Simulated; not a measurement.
A (100) slab of SiRh (P2_13 (No. 198)), 12 planes, outer planes SiRh (top) and SiRh (bottom), with 24 atoms (Si12Rh12) in a surface cell of A = 21.571 Å², as cut from the bulk:

```
CELL_PARAMETERS angstrom
4.64449 0.00000 0.00000
0.00000 4.64449 0.00000
0.00000 0.00000 27.51201
ATOMIC_POSITIONS crystal
Rh 0.65303 0.15303 0.27261
Si 0.84194 0.65806 0.27346
Si 0.15806 0.15806 0.30450
Rh 0.34697 0.65303 0.30535
Rh 0.84697 0.84697 0.35702
Si 0.65806 0.34194 0.35787
Si 0.34194 0.84194 0.38891
Rh 0.15303 0.34697 0.38976
Rh 0.65303 0.15303 0.44142
Si 0.84194 0.65806 0.44227
Si 0.15806 0.15806 0.47332
Rh 0.34697 0.65303 0.47417
Rh 0.84697 0.84697 0.52583
Si 0.65806 0.34194 0.52668
Si 0.34194 0.84194 0.55773
Rh 0.15303 0.34697 0.55858
Rh 0.65303 0.15303 0.61024
Si 0.84194 0.65806 0.61109
Si 0.15806 0.15806 0.64213
Rh 0.34697 0.65303 0.64298
Rh 0.84697 0.84697 0.69465
Si 0.65806 0.34194 0.69550
Si 0.34194 0.84194 0.72654
Rh 0.15303 0.34697 0.72739
```

Method: DFT LDA, scalar-relativistic, plane waves, PAW. Settings: cutoff 420 eV, Γ-centred mesh 8×8×1 on the computed 24-atom cell, Gaussian smearing of 0.10 eV; no spin polarisation. The cell repeats along c with a dipole correction in the vacuum.

Against the same 24 atoms in the bulk, the slab as cut lies 5.249 eV higher and the relaxed slab 4.815 eV higher.

Question: Work out the surface energy before and after relaxation.

Answer: The slab has two faces, so γ = (E_slab − N·E_bulk)/(2A), the mean of both. As cut: 5.249/(2 × 21.571) = 0.1217 eV/Å², and 1 eV/Å² = 16.02 J/m², so γ = 1.95 J/m². Relaxed: 4.815/(2 × 21.571) = 0.1116 eV/Å² = 1.79 J/m². Relaxation recovers 8 % of the cost of cutting.

Question: What is the ideal work of this cut, per area?

Answer: Griffith's ideal work is 2γ: 3.90 J/m² if the new faces stay rigid, 3.58 J/m² if they relax. Other cuts parallel to this plane can cost less. One thickness was run, 12 planes, so γ can still shift with it.

Wall time of the runs, where recorded: LDA cell relaxation (8 atoms), 29 s on 8 threads of Intel Xeon at 2.7 GHz; LDA single point (2 runs, 8 to 24 atoms), 5.2 s to 3 min each on 4 threads of Arm Neoverse V1; LDA relaxation (24 atoms), 13 min on 4 threads of Arm Neoverse V1. Launch command of the longest: `dft run input.yaml --threads 4 --pin off --max-ram 8192MiB --backend cpu --events-out ev --progress --plain --runs-dir out`. Each time covers all that its run computed. The hosts were shared, so the times are rough. The program was a development build.
